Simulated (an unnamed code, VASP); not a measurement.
Two plane-wave programs on MnAs

```
Mn As
1.0
     0.00000    2.58082    2.58082
     2.58082    0.00000    2.58082
     2.58082    2.58082    0.00000
Mn As
1 1
Direct
  0.00000 0.00000 0.00000
  0.50000 0.50000 0.50000
```

Alike in both runs: task relaxation of cell and atoms; functional PBE; k mesh 14 × 14 × 14; occupations gaussian, width 0.1 eV; collinear spin.

|  | VASP | unnamed code |
| --- | --- | --- |
| version | VASP 6.6.1 | unnamed code |
| potentials or method | VASP PAW PBE potentials, release 64 (Mn_pv, As) | scalar-relativistic, plane waves, PAW |
| plane-wave cutoff (eV) | 600 | 420 |
| valence electrons in the cell | 18 | 30 |

```csv
,VASP,unnamed code,unnamed code less VASP
"gap on the k mesh at the Fermi level, each at its own relaxed structure (eV)",none,none,-
net moment per atom (μB),1.85,1.85,+0.001
size of the moment on the site where the two differ most (μB),3.64,3.59,-0.055
relaxed volume (Å³/atom),17.27,17.24,-0.037
relaxed cell length with the largest relative difference (Å),3.656,3.653,-0.0026
```

Site moments also hang on the region over which each program counts them. A gap of «none» marks a metal or a gap that the smearing closes. The two sets of potentials don't hold the same shells in valence.

Caveats: a cell with one magnetic atom can't hold antiferromagnetic order, which such compounds often take. Zero-point motion and thermal expansion aren't in these numbers. PBE usually gives volumes a little too large and moduli too small.
